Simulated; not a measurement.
input.yaml

```yaml
crystal:
  lattice:
    - [3.36872195, 0.0, 0.0]
    - [0.0, 3.36872195, 0.0]
    - [0.0, 0.0, 3.36872195]
  atoms:
    - { symbol: Hf, position: [0.0, 0.0, 0.0] }
    - { symbol: Os, position: [0.5, 0.5, 0.5] }
basis:
  ecutwfc: 420
kpoints:
  mp_grid: { grid: [14, 14, 14] }
hamiltonian:
  xc: pbesol
scf:
  occupations: { method: gaussian, width: 0.1 }
output:
  forces: true
  stress: true
  eigenvalues: true
  populations: true
```

Launched with
```bash
dft run input.yaml --threads 1 --pin off --max-ram 1331MiB --backend cpu --events-out ev --progress --plain --runs-dir out
```

Method: DFT PBEsol, scalar-relativistic, plane waves, PAW.

From the run's log, abridged (iterations and final results):

```
SCF iter   1: F=—  HF=-26849.990478 eV  |F-HF|=—  |Δ(HF+E_count)|=         —  Δρ=5.72e-3  dr2=2.36e-2  ethr=1.77e-3  ⟨swp⟩=4.2  Hψ=10883  notcnv=0
SCF iter   2: F=—  HF=-26849.988353 eV  |F-HF|=—  |Δ(HF+E_count)|=   2.13e-3  Δρ=2.91e-3  dr2=6.53e-3  ethr=5.63e-5  ⟨swp⟩=1.0  Hψ=4081  notcnv=0
SCF iter   3: F=—  HF=-26849.987662 eV  |F-HF|=—  |Δ(HF+E_count)|=   6.91e-4  Δρ=5.80e-4  dr2=9.33e-5  ethr=1.55e-5  ⟨swp⟩=2.6  Hψ=4313  notcnv=0  defer=7
SCF iter   4: F=—  HF=-26849.987516 eV  |F-HF|=—  |Δ(HF+E_count)|=   1.46e-4  Δρ=2.76e-4  dr2=3.73e-5  ethr=2.22e-7  ⟨swp⟩=2.2  Hψ=5219  notcnv=0  defer=7
SCF iter   5: F=—  HF=-26849.987503 eV  |F-HF|=—  |Δ(HF+E_count)|=   1.30e-5  Δρ=4.72e-5  dr2=1.06e-6  ethr=8.88e-8  ⟨swp⟩=2.9  Hψ=4778  notcnv=0  defer=7
SCF iter   6: F=-26849.987503 eV  HF=-26849.987503 eV  |F-HF|=2.12e-8  |Δ(HF+E_count)|=   1.54e-7  Δρ=9.99e-6  dr2=3.06e-8  ethr=2.38e-10  ⟨swp⟩=6.9  Hψ=13646  notcnv=0
SCF 1 converged in 6 iterations: F = -26849.987503 eV  dr2 = 3.06e-8
SCF converged after 6 iterations
Free energy (F): -26849.987503 eV
Harris-Foulkes:  -26849.987503 eV  (|F-HF|=2.12e-8)
Internal energy: -26849.986597 eV  (E = F + TS)
E sigma→0 (E₀):  -26849.987050 eV
Entropy (-TS):   -0.000906 eV (-0.453 meV/atom)
Fermi energy:    20.641325 eV
--- Per-component energies (eV) ---
  E_band       = -87.883855
  E_kinetic    = 979.262555
  E_local      = -6045.342182  (includes V_loc(G=0)·N_el)
  E_nonlocal   = -1237.948108
  E_hartree    = 2776.591451
  E_xc         = -560.131267
  E_vxc        = -545.957486  (∫ρ·V_xc dr)
  E_paw        = -15686.239394  (= ΣΔE_a)
  E_vpaw       = 1208.919208  (= ΣTr[D̂ρ^β])
  E_aug_tail   = -0.000083  (compensation charges beyond the density's cutoff)
  E_ewald      = -7077.678592
  E_core_change = 1.499025  (= ΣΔE_core)
  E_smearing   = -0.000906  (= −TS)
--- Forces (eV/Å), atoms counted from 1 ---
  atom   1  Hf     0.00000000     0.00000000     0.00000000
  atom   2  Os     0.00000000     0.00000000     0.00000000
--- Stress (GPa, compression-positive) ---
      -23.909088       0.000000       0.000000
        0.000000     -23.909088       0.000000
        0.000000       0.000000     -23.909088
  P = ⅓ Tr σ = -23.9091 GPa (-239.091 kbar)
--- Band table (eV; the first three rows and the last of 120) ---
  k-point 0: bands = ["-65.2285", "-41.4227", "-24.5922", "-24.5922", "-24.5922", "-9.9583", "-9.9583", "-9.9583", "8.6240", "8.6240", "8.6240", "8.6275", "8.6275", "8.6275", "8.6439", "12.2545", "16.1303", "16.1303", "19.2985", "19.2985", "19.2985", "22.8918", "22.8918", "25.9367", "25.9367", "25.9367"]
  k-point 1: bands = ["-65.2284", "-41.4223", "-24.5947", "-24.5919", "-24.5919", "-9.9716", "-9.9579", "-9.9579", "8.6232", "8.6244", "8.6244", "8.6260", "8.6277", "8.6277", "8.6434", "12.3570", "16.1793", "16.2001", "19.2832", "19.2832", "19.3300", "22.7660", "22.9283", "25.3920", "25.3920", "25.8623"]
  k-point 2: bands = ["-65.2282", "-41.4212", "-24.6017", "-24.5911", "-24.5911", "-10.0086", "-9.9566", "-9.9566", "8.6210", "8.6219", "8.6247", "8.6247", "8.6293", "8.6293", "8.6418", "12.6590", "16.3241", "16.3931", "19.2431", "19.2431", "19.4214", "22.4138", "23.0033", "24.4964", "24.4964", "25.6532"]
  k-point 119: bands = ["-65.2245", "-41.3962", "-24.6347", "-24.6347", "-24.6347", "-10.1636", "-10.1636", "-10.1636", "8.6159", "8.6159", "8.6159", "8.6226", "8.6425", "8.6425", "8.6425", "17.7515", "17.7515", "17.7515", "18.8997", "18.8997", "18.8997", "21.1165", "21.1165", "24.1222", "26.2041", "26.2041"]
--- Löwdin populations: 2 sites ---
  site symbol q [e]
     0     Hf     25.8408
     1     Os     15.8876
  spilling = 0.006467 (of n_electrons = 42.000000)
```

The run converged.

Spin–orbit coupling is left out, which can shift energies with elements as heavy as these.

Run time: the PBEsol single point behind this (2 atoms in its input) took 15 s (wall time) on one thread (processor not recorded). The program was a development build.
